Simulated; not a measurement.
SrFeO3:

```
Sr Fe O
1.0
     3.82881    0.00000    0.00000
     0.00000    3.82881    0.00000
     0.00000    0.00000    3.82881
Sr Fe O
1 1 3
Direct
  0.00000 0.00000 0.00000
  0.50000 0.50000 0.50000
  0.50000 0.50000 0.00000
  0.50000 0.00000 0.50000
  0.00000 0.50000 0.50000
```

The cell is a database's computed one.

Program: an electronic-structure code. Alike in all runs: potentials or basis built-in PAW; spin collinear, ferromagnetic start; cell as given; k mesh 5 × 5 × 5; cutoff (eV) 420; smearing fermi-dirac 0.05 eV. Hardware: 2 threads of Intel(R) Xeon(R) Platinum 8259CL CPU @ 2.50GHz (Skylake/Cascade Lake), on a shared host.

Order these runs on this cell by their wall time, lowest first.
A. task single point; level PBEsol+U; U Fe d U = 4 eV; hubbard projectors ortho-atomic (the default); double counting fll (the default)
B. task single point; level PBEsol+U; U Fe d U = 8 eV; hubbard projectors ortho-atomic (the default); double counting fll (the default)
C. task band structure; level revPBE; points for each segment of the path 14

B (3.2 s), C (8.8 s), A (21 s).

Caveats: a cell with one magnetic atom can't hold antiferromagnetic order, which such compounds often take; the magnetic or orbital state may not be the lowest (some runs).
